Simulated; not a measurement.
A relaxation computed with an electronic-structure code, from input to last step.

```yaml
crystal:
  lattice:
    - [3.1062397577, 0.0, 0.0]
    - [-1.5531198789, 2.6900825404, 0.0]
    - [0.0, 0.0, 3.4613637305]
  atoms:
    - { symbol: Sc, position: [0.0, 0.0, 0.0] }
    - { symbol: B, position: [0.3333333333, 0.6666666667, 0.5] }
    - { symbol: B, position: [0.6666666667, 0.3333333333, 0.5] }
basis:
  ecutwfc: 420
kpoints:
  mp_grid: { grid: [15, 15, 12] }
hamiltonian:
  xc: pbesol
scf:
  occupations: { method: gaussian, width: 0.1 }
output:
  forces: true
  stress: true
  eigenvalues: true
relax:
  adjacent_minimum: "off"
  f_tol: 0.008
  max_steps: 50
  cell: { stress_tol: 0.08, p_target: 2.0 }
```

```bash
dft run input.yaml --threads 1 --pin off --max-ram 1331MiB --backend cpu --events-out ev --progress --plain --runs-dir out
```

Computed with an electronic-structure code, DFT PBEsol, scalar-relativistic, plane waves, PAW.

Of 5 frames 4 are shown, positions in Å and forces in eV/Å; the SCF threshold varies from step to step. Steps run on the plane waves of an earlier cell, with a Pulay correction in the pressure. The basis is chosen afresh for the last frame, the zero of the energies, and at times for earlier ones too; energy and pressure step there, also at an unchanged geometry. The relaxation lowers the enthalpy F + PV at the target pressure, so the free energy itself can rise.

```xyz
3
Lattice="3.1062 0.0000 0.0000 -1.5531 2.6901 0.0000 0.0000 0.0000 3.4614" Properties=species:S:1:pos:R:3:forces:R:3 pbc="T T T" step=1 free_energy_over_end_meV_per_atom=1.71 pressure_GPa=4.02
Sc    0.0000    0.0000    0.0000    0.0000    0.0000    0.0000
B     0.0000    1.7934    1.7307    0.0000    0.0000    0.0000
B     1.5531    0.8967    1.7307    0.0000    0.0000    0.0000
3
Lattice="3.1150 0.0000 0.0000 -1.5575 2.6976 0.0000 0.0000 0.0000 3.4731" Properties=species:S:1:pos:R:3:forces:R:3 pbc="T T T" step=2 free_energy_over_end_meV_per_atom=0.15 pressure_GPa=2.11
Sc    0.0000    0.0000    0.0000    0.0000    0.0000    0.0000
B     0.0000    1.7984    1.7365    0.0000    0.0000    0.0000
B     1.5575    0.8992    1.7365    0.0000    0.0000    0.0000
3
Lattice="3.1177 0.0000 0.0000 -1.5588 2.7000 0.0000 0.0000 0.0000 3.4680" Properties=species:S:1:pos:R:3:forces:R:3 pbc="T T T" step=3 free_energy_over_end_meV_per_atom=0.11 pressure_GPa=1.99
Sc    0.0000    0.0000    0.0000    0.0000    0.0000    0.0000
B     0.0000    1.8000    1.7340    0.0000    0.0000    0.0000
B     1.5588    0.9000    1.7340    0.0000    0.0000    0.0000
3
Lattice="3.1169 0.0000 0.0000 -1.5585 2.6994 0.0000 0.0000 0.0000 3.4698" Properties=species:S:1:pos:R:3:forces:R:3 pbc="T T T" step=5 free_energy_over_end_meV_per_atom=0.00 pressure_GPa=2.01
Sc    0.0000    0.0000    0.0000    0.0000    0.0000    0.0000
B     0.0000    1.7996    1.7349    0.0000    0.0000    0.0000
B     1.5585    0.8998    1.7349    0.0000    0.0000    0.0000
```

Run time: the run behind this (3 atoms in its input) took 14 s (wall time) on one thread (processor not recorded). The program was a development build.
